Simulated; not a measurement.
## Donors, acceptors and traps in GaP (P6_3mc)

Plane-wave DFT, PBE, scalar-relativistic PAW potentials, cutoff 420 eV, no spin-orbit coupling; collinear spin where a cell may carry moments. Host GaP (P6_3mc), Kohn–Sham gap 1.29 eV. Supercells of the given numbers of host atoms, atoms relaxed at the host's cell, one site and start each; cells this small leave errors of tenths of an eV. Charged cells carry image-charge and alignment terms; levels count from the valence band top.

| defect | host atoms | levels between neighbouring charges (eV) |
| --- | --- | --- |
| P on a Ga site (b) | 36 | (+2/+1) 0.26, (+1/0) 0.71 |
| S on a P site (b) | 36 | (+1/0) over the conduction bottom, (0/-1) over the conduction bottom |
| Sb on a Ga site (b) | 36 | (+2/+1) 0.28, (+1/0) 0.75 |
| Si on a P site (b) | 36 | (+1/0) under the valence top, (0/-1) 0.17 |
| Al on a Ga site (b) | 48 | (+1/0) under the valence top, (0/-1) over the conduction bottom |

Q: Which charge does each defect take with the Fermi level 0.1 eV inside either band edge, and what does it do to the carriers?

A: A charge q is lowest where E(q) + qE_F is least, so a level marks the Fermi energy at which two charges cost the same; where a level to a lower charge lies under the one before it, the charge between is skipped.
- P on a Ga site (b): +2 near the valence top, 0 near the conduction bottom; deep donor.
- S on a P site (b): +1 near the valence top, +1 near the conduction bottom; donor with its level within 0.2 eV of the conduction band or above it (partly filled band).
- Sb on a Ga site (b): +2 near the valence top, 0 near the conduction bottom; deep donor (partly filled band).
- Si on a P site (b): 0 near the valence top, -1 near the conduction bottom; acceptor with its level within 0.2 eV of the valence band or below it (partly filled band).
- Al on a Ga site (b): 0 near the valence top, 0 near the conduction bottom; neutral across this gap.

Where marked, a charge state leaves a partly filled band, of the host or of a defect level that is degenerate or spread by the small cell, so the level is doubtful. Only the charges computed compete, so others of either sign may be missing and a defect may be amphoteric. A level outside the gap means that the carrier costs less in a host band than on the defect. Shallow levels can't be resolved in cells this small, and a functional that widens the gap moves the band edges away from deep levels, so a level near an edge here may be deep in the real crystal.

Spin-orbit coupling, left out, matters for the members with heavy elements.

Cost: about 220 core-minutes for the runs cited, on Arm Neoverse V1, Intel Xeon Platinum 8259CL (Skylake/Cascade Lake), Arm Neoverse V2 (shared hosts).